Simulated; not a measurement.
A run of the program is set up as follows.

Contents of input.yaml:

```yaml
crystal:
  lattice:
    - [3.18, 0.0, 0.0]
    - [0.0, 3.18, 0.0]
    - [0.0, 0.0, 3.18]
  atoms:
    - { symbol: Pd, position: [0.0, 0.0, 0.0] }
    - { symbol: Ti, position: [0.5, 0.5, 0.5] }
kpoints:
  mp_grid: { grid: [8, 8, 8] }
scf:
  occupations: { method: gaussian, width: 0.023 }
hamiltonian:
  xc: pbe
  pseudopotentials: { kind: all_electron, lapw: { basis_error: 0.001 } }
output:
  forces: true
  stress: true
  eigenvalues: true
```

Potentials or basis: all-electron LAPW, scalar-relativistic.

Run with:

```bash
$ dft run input.yaml --threads 1 --pin off --max-ram 3072MiB --backend cpu --events-out ev --progress --plain --runs-dir out
```

(1) Estimate the band gap on the k mesh.

(2) Predict the pressure.

Results:

(1) none (metal or under the smearing width).

(2) -0.4 GPa.

Timing: the PBE single point behind this (2 atoms in its input) needed 8.8 s of wall time on one thread of Arm Neoverse V2, with a peak memory of 0.3 GiB. The host was shared with other jobs. The program was a development build.
